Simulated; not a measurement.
The system is CuO.

```
CELL_PARAMETERS angstrom
0.00000 -2.11656 -2.11656
-2.11656 0.00000 -2.11656
2.11656 2.11656 -4.23312
ATOMIC_POSITIONS crystal
Cu 0.50389 0.47699 0.48801
Cu 0.00389 0.97699 0.98801
O 0.74611 0.77301 0.76199
O 0.24611 0.27301 0.26199
```

The cell comes from a database or a generator and needn't be the stable form of this composition.

- Program: an electronic-structure code
- Task: relaxation of cell and atoms
- Functional: PBE
- Potentials or basis: all-electron LAPW, scalar-relativistic
- Basis error allowed: 0.002 eV/atom
- k mesh: 8 × 8 × 5
- Occupations: fermi-dirac, width 0.05 eV
- Spin: no spin polarisation

At the start: volume 9.48 Å³/atom.

Q: Where does the relaxation end?

A: Over 6 steps the energy falls by 60.2 meV/atom and the volume is 9.55 Å³/atom (+0.7 %); space group Fm-3m (No. 225, to 0.05 Å).

The path:
```csv
step,energy change (eV),largest force (eV/Å),volume (Å³)
1,0.0000,1.2275,37.93
2,-0.0787,0.9870,38.21
3,-0.2320,0.0721,37.66
4,-0.2409,0.0022,38.19
5,-0.2409,0.0001,38.20
6,-0.2409,0.0001,38.20
```

Final structure:
```
Cu O
1.0
     0.00085   -2.12567   -2.12191
    -2.12423    0.00085   -2.12191
     2.11405    2.11549   -4.23449
Cu O
2 2
Direct
  0.50000 0.50000 0.50000
  0.00000 0.00000 0.00000
  0.75000 0.75000 0.75000
  0.25000 0.25000 0.25000
```

Caveat: the k mesh is thin for a metal, which can move the energy by tens of meV per atom; the run has no spin polarisation.

The PBE cell relaxation behind this (4 atoms in its input) needed 16 min of wall time on 2 threads of AMD EPYC 7571, with a peak memory of 0.9 GiB. The command was `dft run input.yaml --threads 2 --pin off --max-ram 6144MiB --backend cpu --events-out ev --progress --plain --runs-dir out`. The host was shared, so the time is rough. The program was a development build.
